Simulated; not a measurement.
# AlIr (Pm-3m): a series of runs

One crystal, AlIr, is run at these levels: PBEsol; tasks: relaxation of cell and atoms.

Program: an electronic-structure code. These are calculated values, not measurements. Logs are shortened: lines on timing, memory, paths and dates and some standing lists are left out, and cuts for length are marked.

## (1) The structure

Symmetry: Pm-3m, No. 221, cubic system. The conventional cell has a = 2.995 Å, b = 2.995 Å, c = 2.995 Å, α = 90.00°, β = 90.00°, γ = 90.00°. Ir (site symmetry m-3m) has 8 Al at 2.59 Å as nearest neighbours. Al (site symmetry m-3m) is surrounded by 8 Ir at 2.59 Å.

The cell comes from a database or a generator and needn't be the stable form of this composition.

## (2) Relaxation of cell and atoms, PBEsol, target pressure 20 GPa, at which the enthalpy is minimised

input.yaml

```yaml
crystal:
  lattice:
    - [2.99455485, 0.0, 0.0]
    - [0.0, 2.99455485, 0.0]
    - [0.0, 0.0, 2.99455485]
  atoms:
    - { symbol: Ir, position: [0.5, 0.5, 0.5] }
    - { symbol: Al, position: [0.0, 0.0, 0.0] }
kpoints:
  mp_grid: { grid: [9, 9, 9] }
scf:
  occupations: { method: fermi_dirac, width: 0.05 }
hamiltonian:
  xc: pbesol
  pseudopotentials: { kind: all_electron, lapw: { basis_error: 0.001 } }
output:
  forces: true
  stress: true
relax:
  f_tol: 0.005
  max_steps: 60
  cell: { p_target: 20 }
```

Potentials or basis: all-electron LAPW, scalar-relativistic.

Run with:

```
> dft run input.yaml --threads 1 --pin off --max-ram 3072MiB --backend cpu --events-out ev --progress --plain --runs-dir out
```

Log:

```text
Warning: RAYON_NUM_THREADS=1 ignored (pool sized by the plan → 1); use --threads N
The last accepted step is kept in <dir> (removed where the run ends without a failure and the disk answers)
LAPW: plane waves up to 8.371 Å⁻¹, error target 1.0e-3 eV per atom; small_component_spin mean_spin; Al in spheres of 1.126 Å, 11 of its electrons in bands, Dirac shells []; Ir in spheres of 1.390 Å, 41 of its electrons in bands, Dirac shells [] (how accurate: hamiltonian.pseudopotentials.lapw.basis_error, Limitations)
Engine: dft, aarch64-unknown-linux-gnu
Pseudopotentials: kind: all_electron
Pseudopotential: Ir, LAPW, valence charge 41, lapw/all_electron/scalar/gaussian/Ir, Koelling and Harmon's equation, gaussian nucleus
Pseudopotential: Al, LAPW, valence charge 11, lapw/all_electron/scalar/gaussian/Al, Koelling and Harmon's equation, gaussian nucleus
Functional definition: PBEsol
  exchange = pbesol_x
  correlation = pbesol_c
Crystal: 2 atoms, lattice volume = 26.853 Å³
Basis set: ecut = 266.9586783169617 eV, 251 PW (Γ), exchange–correlation at level 2
Bands: 32, of which v1, the nominal top of the filled ones, is band 26 counted from 1 (25 counted from 0)
Symmetry: 48 space group operations
Space group: Pm-3m (ITA 221), of the structure as read, at distance tolerance 3.0e-5 Å
k-points: 35 of 729
Non-local potential: Ir, projectors of the file, none
Non-local potential: Al, projectors of the file, none
Initial density: superposition of atomic densities (chi_scale 0.1, normalization cell, long waves kept (reshape's long-wave potential 0.00 eV rms))
Initial wavefunctions: plane waves of lowest kinetic energy (no species holds an atomic orbital)
Functional: x = pbesol(κ = 0.804, μ = 0.12345679012345678), c = pbesol(β = 0.046)
iter 1 solved again at ethr=3.14e-4 eV; its pass at ethr=1.00e-1 eV (dr2=1.63e-1 eV) is discarded
SCF iter   1: F=—  HF=-491486.284777 eV  |F-HF|=—  |Δ(HF+E_count)|=         —  Δρ=2.38e-2  dr2=1.63e-1  ethr=3.14e-4  ⟨swp⟩=2.8  Hψ=7186  notcnv=0
preconditioner: auto → Resta (q_TF=auto, 3.046 Å⁻¹)  ε∞=5.3  [insulator: Δε(μ)=0.142 eV  Ē_g=11.912 eV  σ=0.050 eV  W_gap=0.53  n_scr=18 (ndim 8)  ℏωp=24.8 eV  f_vac=0.000  D(μ)=0.35/eV (n_scr^D=0)  ε∞_Penn≈5.3]
SCF iter   2: F=—  HF=-491486.208570 eV  |F-HF|=—  |Δ(HF+E_count)|=   7.62e-2  Δρ=1.69e-2  dr2=1.16e-1  ethr=3.14e-4  ⟨swp⟩=2.0  Hψ=3349  notcnv=0
iter 3 solved again at ethr=1.67e-5 eV; its pass at ethr=2.23e-4 eV (dr2=8.71e-3 eV) is discarded
SCF iter   3: F=—  HF=-491486.183059 eV  |F-HF|=—  |Δ(HF+E_count)|=   2.55e-2  Δρ=7.40e-3  dr2=8.70e-3  ethr=1.67e-5  ⟨swp⟩=2.0  Hψ=5610  notcnv=0
SCF iter   4: F=—  HF=-491486.162207 eV  |F-HF|=—  |Δ(HF+E_count)|=   2.09e-2  Δρ=3.35e-3  dr2=4.36e-3  ethr=1.67e-5  ⟨swp⟩=2.0  Hψ=3178  notcnv=0
SCF iter   5: F=—  HF=-491486.161630 eV  |F-HF|=—  |Δ(HF+E_count)|=         —  Δρ=4.80e-4  dr2=4.43e-5  ethr=8.38e-6  ⟨swp⟩=2.0  Hψ=3178  notcnv=0
the basis was enlarged: its passes take 1.1 MiB over the memory plan, 1 of 1 planned eigensolver slots
SCF iter   6: F=—  HF=-491486.161573 eV  |F-HF|=—  |Δ(HF+E_count)|=   5.72e-5  Δρ=1.89e-4  dr2=8.24e-6  ethr=8.52e-8  ⟨swp⟩=2.0  Hψ=3176  notcnv=0
SCF iter   7: F=—  HF=-491486.161569 eV  |F-HF|=—  |Δ(HF+E_count)|=   4.53e-6  Δρ=9.67e-5  dr2=1.96e-6  ethr=1.58e-8  ⟨swp⟩=2.0  Hψ=3176  notcnv=0
SCF iter   8: F=-491486.161568 eV  HF=-491486.161568 eV  |F-HF|=2.68e-9  |Δ(HF+E_count)|=   6.72e-7  Δρ=1.78e-5  dr2=5.35e-8  ethr=3.78e-9  ⟨swp⟩=2.0  Hψ=3175  notcnv=0
SCF 1 converged in 8 iterations: F = -491486.161568 eV  dr2 = 5.35e-8
relax step   1: F+E_penalty+E_count = -491486.16156789 eV  Δ(F+E_penalty+E_count) = +0.000e0 eV  max|allowed force component| = 1.716e-29 eV/Å  Δτ_max = 0.0000 Å  P = -1.485 GPa  Ω = 26.853 Å³  (8 SCF iters, accepted)
Crystal: 2 atoms, lattice volume = 23.543 Å³
Basis set: ecut = 291.4326246856423 eV, 251 PW (Γ), exchange–correlation at level 2
Initial density: handed on by an earlier stage of this run
Initial wavefunctions: those handed on with the density
iter 1 solved again at ethr=2.03e-5 eV; its pass at ethr=1.00e-1 eV (dr2=1.06e-2 eV) is discarded
SCF iter   1: F=—  HF=-491485.809817 eV  |F-HF|=—  |Δ(HF+E_count)|=         —  Δρ=5.46e-3  dr2=1.07e-2  ethr=2.03e-5  ⟨swp⟩=3.9  Hψ=5840  notcnv=0
preconditioner: auto → Resta (q_TF=auto, 3.114 Å⁻¹)  ε∞=5.1  [insulator: Δε(μ)=0.153 eV  Ē_g=13.157 eV  σ=0.050 eV  W_gap=0.50  n_scr=18 (ndim 8)  ℏωp=26.5 eV  f_vac=0.000  D(μ)=0.24/eV (n_scr^D=0)  ε∞_Penn≈5.1]
iter 2 solved again at ethr=6.79e-7 eV; its pass at ethr=2.03e-5 eV (dr2=3.53e-4 eV) is discarded
SCF iter   2: F=—  HF=-491485.804333 eV  |F-HF|=—  |Δ(HF+E_count)|=   5.48e-3  Δρ=1.22e-3  dr2=3.53e-4  ethr=6.79e-7  ⟨swp⟩=2.0  Hψ=5441  notcnv=0
SCF iter   3: F=—  HF=-491485.803689 eV  |F-HF|=—  |Δ(HF+E_count)|=   6.44e-4  Δρ=1.41e-3  dr2=7.96e-4  ethr=6.78e-7  ⟨swp⟩=2.0  Hψ=3154  notcnv=0
SCF iter   4: F=—  HF=-491485.803491 eV  |F-HF|=—  |Δ(HF+E_count)|=   1.99e-4  Δρ=5.82e-4  dr2=1.36e-4  ethr=6.78e-7  ⟨swp⟩=2.0  Hψ=3155  notcnv=0
SCF iter   5: F=—  HF=-491485.803437 eV  |F-HF|=—  |Δ(HF+E_count)|=   5.33e-5  Δρ=1.30e-4  dr2=3.58e-6  ethr=2.61e-7  ⟨swp⟩=2.0  Hψ=3155  notcnv=0
SCF iter   6: F=—  HF=-491485.803436 eV  |F-HF|=—  |Δ(HF+E_count)|=   1.43e-6  Δρ=2.95e-5  dr2=1.43e-7  ethr=6.88e-9  ⟨swp⟩=2.0  Hψ=3155  notcnv=0
SCF iter   7: F=-491485.803436 eV  HF=-491485.803436 eV  |F-HF|=2.47e-8  |Δ(HF+E_count)|=   4.19e-9  Δρ=1.19e-5  dr2=2.97e-8  ethr=2.74e-10  ⟨swp⟩=2.0  Hψ=3155  notcnv=0
SCF 2 converged in 7 iterations: F = -491485.803436 eV  dr2 = 2.97e-8
relax step   2: F+E_penalty+E_count = -491485.80343589 eV  Δ(F+E_penalty+E_count) = +3.581e-1 eV  max|allowed force component| = 3.513e-31 eV/Å  Δτ_max = 0.0000 Å  P = +41.032 GPa  Ω = 23.543 Å³  (7 SCF iters, accepted)
Crystal: 2 atoms, lattice volume = 25.072 Å³
Basis set: ecut = 279.4602561367796 eV, 251 PW (Γ), exchange–correlation at level 2
iter 1 solved again at ethr=4.24e-6 eV; its pass at ethr=1.00e-1 eV (dr2=2.21e-3 eV) is discarded
SCF iter   1: F=—  HF=-491486.079069 eV  |F-HF|=—  |Δ(HF+E_count)|=         —  Δρ=2.34e-3  dr2=2.18e-3  ethr=4.24e-6  ⟨swp⟩=4.0  Hψ=5892  notcnv=0
preconditioner: auto → Resta (q_TF=auto, 3.081 Å⁻¹)  ε∞=5.2  [insulator: Δε(μ)=0.153 eV  Ē_g=12.537 eV  σ=0.050 eV  W_gap=0.56  n_scr=18 (ndim 8)  ℏωp=25.7 eV  f_vac=0.000  D(μ)=0.33/eV (n_scr^D=0)  ε∞_Penn≈5.2]
[... 15 lines left out ...]
SCF iter   3: F=—  HF=-491486.059411 eV  |F-HF|=—  |Δ(HF+E_count)|=   1.92e-6  Δρ=6.72e-5  dr2=1.97e-6  ethr=1.17e-9  ⟨swp⟩=2.0  Hψ=3157  notcnv=0
SCF iter   4: F=—  HF=-491486.059410 eV  |F-HF|=—  |Δ(HF+E_count)|=   5.46e-7  Δρ=2.63e-5  dr2=3.03e-7  ethr=1.17e-9  ⟨swp⟩=2.0  Hψ=3157  notcnv=0
SCF iter   5: F=-491486.059410 eV  HF=-491486.059410 eV  |F-HF|=8.09e-9  |Δ(HF+E_count)|=   1.11e-7  Δρ=5.97e-6  dr2=7.48e-9  ethr=5.82e-10  ⟨swp⟩=2.0  Hψ=3157  notcnv=0
SCF 4 converged in 5 iterations: F = -491486.059410 eV  dr2 = 7.48e-9
relax step   4: F+E_penalty+E_count = -491486.05940988 eV  Δ(F+E_penalty+E_count) = +1.845e-2 eV  max|allowed force component| = 1.274e-31 eV/Å  Δτ_max = 0.0000 Å  P = +19.801 GPa  Ω = 24.914 Å³  (5 SCF iters, accepted)
Crystal: 2 atoms, lattice volume = 24.899 Å³
Basis set: ecut = 280.75072634773665 eV, 251 PW (Γ), exchange–correlation at level 2
iter 1 solved again at ethr=7.50e-10 eV; its pass at ethr=1.00e-1 eV (dr2=3.90e-7 eV) is discarded
SCF iter   1: F=—  HF=-491486.057540 eV  |F-HF|=—  |Δ(HF+E_count)|=         —  Δρ=2.46e-5  dr2=2.50e-7  ethr=7.50e-10  ⟨swp⟩=5.0  Hψ=5889  notcnv=0
preconditioner: auto → Resta (q_TF=auto, 3.085 Å⁻¹)  ε∞=5.2  [insulator: Δε(μ)=0.151 eV  Ē_g=12.591 eV  σ=0.050 eV  W_gap=0.53  n_scr=18 (ndim 8)  ℏωp=25.8 eV  f_vac=0.000  D(μ)=0.30/eV (n_scr^D=0)  ε∞_Penn≈5.2]
iter 2 solved again at ethr=3.63e-11 eV; its pass at ethr=4.81e-10 eV (dr2=1.89e-8 eV) is discarded
SCF iter   2: F=-491486.057540 eV  HF=-491486.057540 eV  |F-HF|=4.25e-8  |Δ(HF+E_count)|=   1.18e-7  Δρ=7.72e-6  dr2=1.89e-8  ethr=3.63e-11  ⟨swp⟩=2.0  Hψ=5438  notcnv=0
SCF 5 converged in 2 iterations: F = -491486.057540 eV  dr2 = 1.89e-8
relax step   5: F+E_penalty+E_count = -491486.05753990 eV  Δ(F+E_penalty+E_count) = +1.870e-3 eV  max|allowed force component| = 2.917e-31 eV/Å  Δτ_max = 0.0000 Å  P = +20.002 GPa  Ω = 24.899 Å³  (2 SCF iters, accepted)
iter 1 solved again at ethr=1.47e-10 eV; its pass at ethr=1.00e-1 eV (dr2=7.62e-8 eV) is discarded
SCF iter   1: F=—  HF=-491486.057540 eV  |F-HF|=—  |Δ(HF+E_count)|=         —  Δρ=7.58e-6  dr2=1.66e-8  ethr=1.47e-10  ⟨swp⟩=6.3  Hψ=7507  notcnv=0  reapply=5
SCF iter   2: F=-491486.057540 eV  HF=-491486.057540 eV  |F-HF|=3.07e-8  |Δ(HF+E_count)|=   2.22e-8  Δρ=8.13e-6  dr2=2.79e-8  ethr=3.20e-11  ⟨swp⟩=2.0  Hψ=3157  notcnv=0
SCF 6 converged in 2 iterations: F = -491486.057540 eV  dr2 = 2.79e-8
relax step   6: F+E_penalty+E_count = -491486.05754043 eV  Δ(F+E_penalty+E_count) = -5.374e-7 eV  max|allowed force component| = 4.499e-31 eV/Å  Δτ_max = 0.0000 Å  P = +20.002 GPa  Ω = 24.899 Å³  stress off target by 1.86e-3 GPa  SCF on the basis re-selected at this cell (its energy is not comparable with the rows above)  (2 SCF iters)
basis re-selected at this cell: Δ(F+E_penalty+E_count) = -5.374e-7 eV, ΔP = -0.001 GPa vs the last step (what re-selecting the basis moved, after the strain that the cell walked since its last selection, with what the two solves' SCF thresholds leave and, on support functions, any second-order correction that the steps lacked; it is no measure of the basis error at this ecutwfc). This SCF's stress stands 1.86e-3 GPa from its target on what of the cell is left free (relax.cell.stress_tol is 5.00e-2 GPa) and its largest allowed force component is 4.50e-31 eV/Å (relax.f_tol is 5.00e-3 eV/Å): within both
SCF converged after 2 iterations
Free energy (F): -491486.057540 eV
Harris-Foulkes:  -491486.057540 eV  (|F-HF|=3.07e-8)
Internal energy: -491486.055001 eV  (E = F + TS)
E sigma→0 (E₀):  -491486.056271 eV
Entropy (-TS):   -0.002539 eV (-1.270 meV/atom)
Fermi energy:    25.354890 eV
--- Per-component energies (eV) ---
  E_band       = -3477.504761
  E_kinetic    = 555238.437487
  E_xc         = -9836.529505
  E_electrostatic = -1036887.962983  (all electrons and nuclei)
  E_smearing   = -0.002539  (= −TS)
  E_closure    = -0.000000  (closes the sum)
  E_atoms      = -491470.026104  (free atoms, spherical and without spin; not in F)
  Σ components = -491486.057540   (vs F -491486.057540, Δ=0.00e0)
  Basis errors (estimates in eV, not in F): energy 3.3e-4 per atom: plane waves 2.8e-4 (1.5e-4 summed), levels above the bands 4.6e-75, relativity 3.4e-8, radial functions 4.7e-5, core shells 4.3e-7; eigenvalues (radial functions only) 1.3e-6; not estimated: angular momenta, meshes, grids; target (lapw.basis_error) 1.0e-3; muffin-tin radii Al 1.098 Å, Ir 1.355 Å
--- Forces (eV/Å), atoms counted from 1 ---
  atom   1  Ir     0.00000000     0.00000000     0.00000000
  atom   2  Al     0.00000000     0.00000000     0.00000000
  max |Σ_I F_I| component: 9.41e-31 eV/Å
--- Stress (GPa, compression-positive) ---
       20.001856       0.000000       0.000000
        0.000000      20.001856      -0.000000
        0.000000      -0.000000      20.001856
  P = ⅓ Tr σ = 20.0019 GPa (200.019 kbar)
--- Relaxed structure (5 steps of the walk, 5 accepted, 1 SCFs on fresh bases) ---
  F+E_penalty+E_count = -491486.05754043 eV   max|allowed force component| = 4.499e-31 eV/Å   (the final SCF, on the basis selected at the relaxed cell)
  cell:  # Å, volume = 24.8990 Å³
    - [2.920073948707961, 3.510809794455898e-34, 3.871921659028505e-34]
    - [-9.328723168125675e-34, 2.920073948707961, -2.5679065925163143e-34]
    - [9.007734844061134e-34, -2.5679065925163143e-34, 2.920073948707961]
  atoms:
    - { symbol: Ir, position: [0.5, 0.5, 0.5] }
    - { symbol: Al, position: [-2.1974086209585912e-34, 5.3595332218503736e-36, 3.23695078817286e-49] }
```

Wall time 39 s (1 thread of Arm Neoverse V1, shared host); peak memory 0.32 GiB.

Results:

- Free energy: -491486.0575 eV
- Relaxed volume: 12.45 Å³/atom
- Relaxed cell: a = 2.920 Å, b = 2.920 Å, c = 2.920 Å, α = 90.00°, β = 90.00°, γ = 90.00°
- Space group after relaxing (to 0.05 Å): Pm-3m (No. 221)
- Energy change on relaxing (the enthalpy is what falls): +52.0 meV/atom
- Ionic steps: 6
- Pressure after relaxing: 20.0 GPa

The path:
```csv
step,energy change (eV),largest force (eV/Å),volume (Å³)
1,0.0000,0.0000,26.85
2,0.3581,0.0000,23.54
3,0.0837,0.0000,25.07
4,0.1022,0.0000,24.91
5,0.1040,0.0000,24.90
6,0.1040,0.0000,24.90
```

Final structure:
```yaml
crystal:
  lattice:
    - [2.92007, 0.00000, 0.00000]
    - [0.00000, 2.92007, 0.00000]
    - [0.00000, 0.00000, 2.92007]
  atoms:
    - { symbol: Ir, position: [0.50000, 0.50000, 0.50000] }
    - { symbol: Al, position: [0.00000, 0.00000, 0.00000] }
```

## (3) Relaxation of cell and atoms, PBEsol, target pressure 30 GPa, at which the enthalpy is minimised

input.yaml, as its differences from that of step 2:

```diff
@@ -21,2 +21,2 @@
   max_steps: 60
-  cell: { p_target: 20 }
+  cell: { p_target: 30 }
```

Potentials or basis: all-electron LAPW, scalar-relativistic.

Run with:

```
> dft run input.yaml --threads 1 --pin off --max-ram 3072MiB --backend cpu --events-out ev --progress --plain --runs-dir out
```

Wall time 38 s (1 thread of Arm Neoverse V1, shared host); peak memory 0.32 GiB.

Results (log left out):

```yaml
Free_energy: -491485.9499 eV
Relaxed_volume: 12.10 Å³/atom
Relaxed_cell: a = 2.893 Å, b = 2.893 Å, c = 2.893 Å, α = 90.00°, β = 90.00°, γ = 90.00°
Space_group_after_relaxing_to_0.05_Å: Pm-3m (No. 221)
Energy_change_on_relaxing_the_enthalpy_is_what_falls: +105.9 meV/atom
Ionic_steps: 6
Pressure_after_relaxing: 30.0 GPa
```

The path:
```tsv
step	energy change (eV)	largest force (eV/Å)	volume (Å³)
1	0.0000	0.0000	26.85
2	0.4784	0.0000	23.11
3	0.1782	0.0000	24.39
4	0.2093	0.0000	24.22
5	0.2117	0.0000	24.21
6	0.2117	0.0000	24.21
```

Final structure:
```yaml
crystal:
  lattice:
    - [2.89271, 0.00000, 0.00000]
    - [0.00000, 2.89271, 0.00000]
    - [0.00000, 0.00000, 2.89271]
  atoms:
    - { symbol: Ir, position: [0.50000, 0.50000, 0.50000] }
    - { symbol: Al, position: [0.00000, 0.00000, 0.00000] }
```

The run has no spin-orbit coupling, so splittings on Ir are missing.
